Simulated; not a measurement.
# CuNiAu: relaxation of cell and atoms with PBEsol

CuNiAu:

```
CELL_PARAMETERS angstrom
2.74582 0.00000 0.00000
-1.37291 2.37795 0.00000
0.00000 0.00000 6.34098
ATOMIC_POSITIONS crystal
Au 0.33333 0.66667 0.99786
Cu 0.00000 0.00000 0.35092
Ni 0.66667 0.33333 0.65122
```

The cell comes from a database or a generator and needn't be the stable form of this composition.

```
Program             : unnamed code
Task                : relaxation of cell and atoms
Functional          : PBEsol
Potentials or basis : all-electron LAPW, scalar-relativistic
Basis error allowed : 0.002 eV/atom
k mesh              : 11 × 11 × 4
Occupations         : fermi-dirac, width 0.05 eV
Spin                : collinear spin, ferromagnetic start
Starting moments    : [0.0, 0.6, 1.0] μB
Target pressure     : 20 GPa
```

```
Relaxed volume                                         : 12.11 Å³/atom
Relaxed cell                                           : a = 2.632 Å, b = 2.632 Å, c = 6.054 Å, α = 90.00°, β = 90.00°, γ = 120.00°
Space group after relaxing (to 0.05 Å)                 : P3m1 (No. 156)
Energy change on relaxing (the enthalpy is what falls) : +48.5 meV/atom
Ionic steps                                            : 7
Pressure after relaxing                                : 20.0 GPa
Net moment                                             : 0.00 μB per cell
Absolute moment                                        : 0.00 μB per cell
```

Step by step:
```tsv
step	energy change (eV)	largest force (eV/Å)	volume (Å³)
1	0.0000	0.0394	41.40
2	0.2312	0.6578	35.86
3	0.1172	0.1911	36.58
4	0.1452	0.0165	36.33
5	0.1457	0.0045	36.32
6	0.1455	0.0004	36.32
7	0.1455	0.0002	36.32
```

Final structure:
```xyz
3
Lattice="2.6320 0.0000 0.0000 -1.3160 2.2794 0.0000 0.0000 0.0000 6.0543" Properties=species:S:1:pos:R:3 pbc="T T T"
Au    0.0000    1.5196    6.0464
Cu    0.0000    0.0000    2.1181
Ni    1.3160    0.7598    3.9440
```

Wall time 3.6 min on 4 threads of Arm Neoverse V2, with other jobs on the host, peak memory 0.8 GiB.

Caveat: the starting moments weren't kept. Spin-orbit coupling is left out, which matters for the levels of Au.
